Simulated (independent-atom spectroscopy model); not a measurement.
# Microprobe k-ratios of Mg₂H₆Ru

Material: Mg₂H₆Ru, density 3.607 g/cm³ (from a DFT-relaxed cell). k-ratios are calculated against notional pure-element standards by Monte Carlo with 8000 tracks; absorption is included, secondary fluorescence is not, and H to Be give no line.

Beam 10 keV at normal incidence, take-off angle 40°.

| line | mass share (%) | k-ratio | k / mass fraction | escaping fraction | mean depth (nm) |
| --- | --- | --- | --- | --- | --- |
| Mg Kα | 31.2 | 0.278 | 0.89 | 0.76 | 220 |
| Ru Lα | 64.9 | 0.534 | 0.82 | 0.93 | 200 |

Run: 1.4 s of CPU time on 1 thread of Intel(R) Xeon(R) Processor @ 2.60GHz (shared host), peak memory 0.87 GiB. The time includes the standards where they had not yet been cached.
